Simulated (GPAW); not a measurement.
# MnO (I4/mmm) in GPAW: further runs

The runs below take MnO through relaxation of the atoms, with PBE.

Program: GPAW 26.7.0. These are calculated values, not measurements. Logs are shortened: lines on timing, memory, paths and dates and some standing lists are left out, and cuts for length are marked. The log counts tension as positive stress, the text compression.

### 1 The cell of the first run

The structure is tetragonal, space group I4/mmm (No. 139). The conventional cell has a = 3.142 Å, b = 3.142 Å, c = 4.622 Å, α = 90.00°, β = 90.00°, γ = 90.00°. Mn (site symmetry 4/mmm) has 6 O at 2.22 to 2.31 Å as nearest neighbours. O (site symmetry 4/mmm) is surrounded by 6 Mn at 2.22 to 2.31 Å.

### 2 Relaxation of the atoms, PBE, collinear spin, ferromagnetic start (strain = 0.04)

Contents of run.py:

```python
from ase.io import read, write
from ase.optimize import BFGS
from gpaw import GPAW, PW

atoms = read('MnO.xyz')
atoms.set_initial_magnetic_moments([4.0, 0.0])

calc = GPAW(mode=PW(800),
            xc='PBE',
            kpts={'size': (7, 7, 7), 'gamma': True},
            occupations={'name': 'fermi-dirac', 'width': 0.05},
            nbands=21,
            convergence={'density': 1e-05, 'forces': 0.0001},
            maxiter=150,
            txt='gpaw.txt')
atoms.calc = calc
opt = BFGS(atoms, trajectory='relax.traj', logfile='-')
done = opt.run(fmax=0.02, steps=60)
calc.write('gs.gpw')
write('result.traj', atoms)
print('Converged:', done)
print('Cell:', atoms.cell.cellpar().round(4))
print('Volume:', round(atoms.get_volume(), 4))
print(atoms.get_scaled_positions().round(5))
```

Contents of MnO.xyz:

```xyz
2
Lattice="0.0000000000 2.2220003300 2.2220003300 2.3108803432 0.0000000000 2.2220003300 2.3108803432 2.2220003300 0.0000000000" Properties=species:S:1:pos:R:3 pbc="T T T"
Mn     0.0000000000      0.0000000000      0.0000000000
O      2.3108803432      2.2220003300      2.2220003300
```

Potentials or basis: GPAW PAW data sets (gpaw-data 1.2.1), pw.

On the command line:

```sh
> OMP_NUM_THREADS=1 python run.py
```

gpaw.txt:

```text
__  _  _
 | _ |_)|_||  |
 |__||  | ||/\| - 26.7.0

Input parameters:
  mode=PW(ecut=800.0),
  convergence={'density': 1e-05, 'forces': 0.0001},
  kpts=MonkhorstPack(size=(7, 7, 7), gamma=True),
  maxiter=150,
  nbands=21,
  occupations=Occupations(name='fermi-dirac', width=0.05),
  xc=XC(name='PBE')

Diagonalizing LCAO Hamiltonian
Converting LCAO to pw mode

               O

       Mn

Atoms  # Å, Bohr magnetons
|   | symbol |        x |        y |        z |    initial magnetic moments |
|---|--------|----------|----------|----------|-----------------------------|
| 0 |     Mn | 0.000000 | 0.000000 | 0.000000 | ( 0.0000,  0.0000,  4.0000) |
| 1 |      O | 2.310880 | 2.222000 | 2.222000 | ( 0.0000,  0.0000,  0.0000) |

Unit cell  # Å
| periodic |        x |        y |        z |  lengths |    angles |
|----------|----------|----------|----------|----------|-----------|
|      yes | 0.000000 | 2.222000 | 2.222000 | 3.142383 | 58.694555 |
|      yes | 2.310880 | 0.000000 | 2.222000 | 3.205847 | 60.652722 |
|      yes | 2.310880 | 2.222000 | 0.000000 | 3.205847 | 60.652722 |

Number of symmetries: 16
Symmetry operations  # r_c * U_cc + t_c -> r_c
|    | kind |            matrix            |
|----|------|------------------------------|
|  0 |  σ   |  1, 0, 0,  1, 0,-1,  1,-1, 0 |
|  1 |  C2  |  1, 0, 0,  1,-1, 0,  1, 0,-1 |
|  2 |  E   |  1, 0, 0,  0, 1, 0,  0, 0, 1 |
|  3 |  σ   |  1, 0, 0,  0, 0, 1,  0, 1, 0 |
|  4 |  C2  |  0, 1,-1,  1, 0,-1,  0, 0,-1 |
|  5 |  σ   |  0, 1,-1,  0, 1, 0, -1, 1, 0 |
|  6 |  S4  |  0, 1,-1,  0, 0,-1,  1, 0,-1 |
|  7 |  C4  |  0, 1,-1, -1, 1, 0,  0, 1, 0 |
|  8 |  S4  |  0,-1, 1,  1,-1, 0,  0,-1, 0 |
|  9 |  C4  |  0,-1, 1,  0, 0, 1, -1, 0, 1 |
| 10 |  C2  |  0,-1, 1,  0,-1, 0,  1,-1, 0 |
| 11 |  σ   |  0,-1, 1, -1, 0, 1,  0, 0, 1 |
| 12 |  C2  | -1, 0, 0,  0, 0,-1,  0,-1, 0 |
| 13 |  i   | -1, 0, 0,  0,-1, 0,  0, 0,-1 |
| 14 |  σ   | -1, 0, 0, -1, 1, 0, -1, 0, 1 |
| 15 |  C2  | -1, 0, 0, -1, 0, 1, -1, 1, 0 |

BZ-sampling:
  Number of BZ points: 343
  Number of IBZ points: 40

  Monkhorst-Pack size: [7, 7, 7]
  Monkhorst-Pack shift: [0, 0, 0]

K-points  # in reciprocal-cell coordinates
|     |                                coordinates |     weight |
|-----|--------------------------------------------|------------|
|   0 | (  0.00000000,   0.00000000,   0.00000000) | 0.00291545 |
|   1 | (  0.00000000,   0.14285714,   0.14285714) | 0.00583090 |
|   2 | (  0.00000000,   0.28571429,   0.28571429) | 0.00583090 |
|   3 | (  0.00000000,   0.42857143,   0.42857143) | 0.00583090 |
|   4 | (  0.14285714,  -0.42857143,  -0.42857143) | 0.01166181 |
|   5 | (  0.14285714,   0.14285714,   0.00000000) | 0.01166181 |
|   6 | (  0.14285714,   0.14285714,   0.14285714) | 0.02332362 |
|   7 | (  0.14285714,   0.28571429,   0.14285714) | 0.02332362 |
|   8 | (  0.14285714,   0.28571429,   0.28571429) | 0.02332362 |
|   9 | (  0.14285714,   0.42857143,  -0.42857143) | 0.02332362 |
| ... |                                            |            |
|  39 | (  0.42857143,   0.42857143,   0.42857143) | 0.02332362 |

Plane wave coefficients: 1187
Cutoff: 800.0 eV

Spin-components: 2 (collinear spins)
Bands:           21
Projectors:      11
Spin-degeneracy: 1
Datatype:        complex128

Parallelization:
  kpt:    1
  domain: 1
  band:   1

Density:
  Valence electrons: 21.0
  Components: 2
  Grid points: [21 21 21]
  Charge: 0.0  # |e|

Potential:
  Grid points: [21 21 21]

species:
  Mn:
    name:    Manganese
    Z:       25.0
    valence: 15
    core:    10
    charge:  0.0  # [|e|]
    compensation charges:
      type: gauss
      rc: 0.38  # [Å]
      lmax: 2
    cutoffs:
      filter: 2.14  # [Å]
      core: 0.86  # [Å]
    projectors
    | kind |    occ | energy [eV] | rcut [Å] |
    |------|--------|-------------|----------|
    |   3s |  2.000 |     -85.859 |    1.275 |
    |   4s |  2.000 |      -5.106 |    1.275 |
    |   3p |  6.000 |     -54.597 |    1.281 |
    |   4p |  0.000 |      -1.371 |    1.281 |
    |   3d |  5.000 |      -6.771 |    1.138 |
    |    d |        |      20.441 |    1.138 |

    Using partial waves for Mn as LCAO basis

  O:
    name:    Oxygen
    Z:       8.0
    valence: 6
    core:    2
    charge:  0.0  # [|e|]
    compensation charges:
      type: gauss
      rc: 0.21  # [Å]
      lmax: 2
    cutoffs:
      filter: 1.17  # [Å]
      core: 0.83  # [Å]
    projectors
    | kind |    occ | energy [eV] | rcut [Å] |
    |------|--------|-------------|----------|
    |   2s |  2.000 |     -23.961 |    0.688 |
    |   2p |  4.000 |      -9.029 |    0.598 |
    |    s |        |       3.251 |    0.688 |
    |    p |        |      18.182 |    0.598 |
    |    d |        |       0.000 |    0.619 |

    Using partial waves for O as LCAO basis

Reference energy: -33554.940374  # eV

eigensolver:
  PPCG
  Converge bands: occupied
  niter=2

density mixing:
  MSR1-Mixer
  Pratt-step length: 0.05
  Maximum mixing coefficient: 0.75
  Old densities: 10
  SVD Regularization: 0.005
  Good broyden scale: 1.0
  Trust region scale: 1.0
  Backstep threshold: 4.0
  History deletion threshold: 6.0
  Fourier metric: weight=20.0, sigma=0.015

occupation numbers:
  Fermi-Dirac:
    width: 0.0500  # eV

poisson solver:
  ecut: 6400.0  # eV

xc functional:
  name: PBE with 2 nearest neighbor stencil

convergence criteria:
- Maximum integral of absolute [dens]ity change: 1e-05 electrons / valence electron
- Maximum change in the atomic [forces] across last 2 cycles: 0.0001 eV/Ang OR
Maximum error relative to the maximum force is below inf
- Maximum [total energy] change in last 3 cyles: 0.0005 eV / valence electron
- Maximum integral of absolute [eigenst]ate change: 4e-08 eV^2 / valence electron
maximum number of iterations: 150

SCF iterations
|iter     | |      energy | eigst |  dens |force |  magmom |
|---------|-|-------------|-------|-------|------|---------|
|iter:   1| |  -17.855807 | +0.12 |       |      |  +4.0033|
|iter:   2| |  -17.603459 | -2.01 | -0.90 |      |  +4.0449|
|iter:   3| |  -17.121371 | -2.03 | -0.95 |      |  +4.3905|
|iter:   4| |  -17.155370 | -3.41 | -1.46 |      |  +4.5534|
|iter:   5| |  -17.167626 | -3.00 | -1.74 |      |  +4.7019|
|iter:   6| |  -17.169079 | -4.37 | -2.22 |      |  +4.7613|
|iter:   7| |  -17.169468c| -4.28 | -2.65 |      |  +4.8026|
|iter:   8| |  -17.169478c| -6.61 | -3.41 |      |  +4.8029|
|iter:   9| |  -17.169479c| -7.47c| -4.00 |      |  +4.8031|
|iter:  10| |  -17.169479c| -8.16c| -4.80 |      |  +4.8031|
|iter:  11| |  -17.169479c| -8.38c| -5.08c|      |  +4.8031|
|iter:  12| |  -17.169479c| -9.59c| -6.14c|-24.48c|  +4.8031|

Converged in 12 steps
Energy contributions relative to reference atoms: (reference = -33554.940374)

Energy contributions:
  Kinetic:          20.907081
  Coulomb:         -18.262082
  Zero:              0.319917
  External:          0.000000
  Xc:              -20.131251
  Entropy:          -0.006287
  Spinorbit:         0.000000
  ----------------------------
  Free energy:     -17.172622
  Extrapolated:    -17.169479

dipole moment: (-10.110075, -9.721226, -9.721226)  # |e|*Ang

Total magnetic moment: (0.000000, 0.000000, 4.803058)

Local magnetic moments
|        x |        y |        z |
|----------|----------|----------|
| 0.000000 | 0.000000 | 4.263533 |  # Mn   0
| 0.000000 | 0.000000 | 0.165701 |  # O    1

Fermi level: 7.748
Eigenvalues  # (at kpt = [0.000, 0.000, 0.000])
| band index |      eig [eV] | occ [0-1] |      eig [eV] | occ [0-1] |
|------------|---------------|-----------|---------------|-----------|
|          0 |       -73.805 |     1.000 |       -68.996 |     1.000 |
|        ... |               |           |               |           |
|          3 |       -42.592 |     1.000 |       -37.862 |     1.000 |
|          4 |       -12.282 |     1.000 |       -11.851 |     1.000 |
|          5 |         4.031 |     1.000 |         4.376 |     1.000 |
|          6 |         4.031 |     1.000 |         4.376 |     1.000 |
|          7 |         4.103 |     1.000 |         4.523 |     1.000 |
|          8 |         4.464 |     1.000 |         8.233 |     0.000 |
|          9 |         4.622 |     1.000 |         8.429 |     0.000 |
|         10 |         4.622 |     1.000 |         8.647 |     0.000 |
|         11 |         4.975 |     1.000 |         8.647 |     0.000 |
|         12 |         5.142 |     1.000 |         9.193 |     0.000 |
|         13 |         7.007 |     1.000 |         9.222 |     0.000 |
|         14 |        21.544 |     0.000 |        22.247 |     0.000 |
|         15 |        23.675 |     0.000 |        25.166 |     0.000 |
|         16 |        23.675 |     0.000 |        25.166 |     0.000 |
|         17 |        23.677 |     0.000 |        25.251 |     0.000 |
|         18 |        25.743 |     0.000 |        28.168 |     0.000 |
|        ... |               |           |               |           |
|         20 |        27.074 |     0.000 |        29.476 |     0.000 |

No gap
No difference between direct/indirect transitions

Forces  # eV/Ang
|       x |        y |       z |
|---------|----------|---------|
| 0.00000 |  0.00000 | 0.00000 |  # Mn   0
| 0.00000 | -0.00000 | 0.00000 |  # O    1

# Writing to gs.gpw (mode='')
```

It took 45 s on 1 thread of Arm Neoverse V2, shared host; peak memory 0.18 GiB.

What came out:

```yaml
Free_energy: -17.1726 eV
Band_gap_on_the_k_mesh: none (metal or under the smearing width)
Net_moment: 4.80 μB per cell
Site_moments: Mn +4.26; O +0.17 μB
```

Final structure:
```cif
data_structure
_symmetry_space_group_name_H-M 'P 1'
_symmetry_Int_Tables_number 1
_cell_length_a 3.1424
_cell_length_b 3.2058
_cell_length_c 3.2058
_cell_angle_alpha 58.695
_cell_angle_beta 60.653
_cell_angle_gamma 60.653
_cell_volume 22.82
loop_
_atom_site_label
_atom_site_type_symbol
_atom_site_fract_x
_atom_site_fract_y
_atom_site_fract_z
_atom_site_occupancy
Mn1 Mn 0.00000 0.00000 0.00000 1
O1 O 0.50000 0.50000 0.50000 1
```

Caveat: the density grid can change from cell to cell, which puts small steps into energies and stress; each step starts from the last one's moments, so a moment once lost doesn't come back; the relaxation stopped at its first step, so nothing moved; the real-space grid changes only in steps as the cell moves; a cell with one magnetic atom can't hold antiferromagnetic order, which such compounds often take; semilocal functionals often make such compounds metallic where correlation or magnetic order opens a gap, which also shifts bond lengths.

### 3 Relaxation of the atoms, PBE, collinear spin, ferromagnetic start (strain = 0.01)

Changes to run.py since step 2:

```diff
@@ -4,3 +4,3 @@
 
-atoms = read('MnO.xyz')
+atoms = read('POSCAR')
 atoms.set_initial_magnetic_moments([4.0, 0.0])
```

Contents of POSCAR:

```
MnO
1.0
    0.0000000000      2.2220003300      2.2220003300
    2.2442203333      0.0000000000      2.2220003300
    2.2442203333      2.2220003300      0.0000000000
Mn O
1 1
Direct
    0.0000000000      0.0000000000      0.0000000000
    0.5000000000      0.5000000000      0.5000000000
```

Potentials or basis: GPAW PAW data sets (gpaw-data 1.2.1), pw.

On the command line:

```sh
> OMP_NUM_THREADS=1 python run.py
```

Wall time 45 s (1 thread of Arm Neoverse V2, shared host); peak memory 0.19 GiB.

The run converged. Its results:

```
Free energy            : -17.1798 eV
Band gap on the k mesh : none (metal or under the smearing width)
Net moment             : 4.71 μB per cell
Site moments           : Mn +4.20; O +0.16 μB
```

Final structure:
```yaml
crystal:
  lattice:
    - [0.00000, 2.22200, 2.22200]
    - [2.24422, 0.00000, 2.22200]
    - [2.24422, 2.22200, 0.00000]
  atoms:
    - { symbol: Mn, position: [0.00000, 0.00000, 0.00000] }
    - { symbol: O, position: [0.50000, 0.50000, 0.50000] }
```

Levels at points of the mesh, in eV from the Fermi level:
Spin up:
```tsv
k point	band 10	band 11	band 12	band 13	band 14	band 15	band 16	band 17
(0.00, 0.00, 0.00)	-3.23	-3.23	-2.73	-2.70	-0.71	13.83	16.10	16.10
```
Spin down:
```
           k point  band 4  band 5  band 6  band 7  band 8  band 9  band 10  band 11  band 12  band 13
(0.00, 0.00, 0.00)  -45.71  -19.90   -3.53   -3.53   -3.49    0.61     0.65     0.71     0.71     1.31
```

Caveat: the density grid can change from cell to cell, which puts small steps into energies and stress; each step starts from the last one's moments, so a moment once lost doesn't come back; the relaxation stopped at its first step, so nothing moved; the real-space grid changes only in steps as the cell moves; a cell with one magnetic atom can't hold antiferromagnetic order, which such compounds often take; semilocal functionals often make such compounds metallic where correlation or magnetic order opens a gap, which also shifts bond lengths.
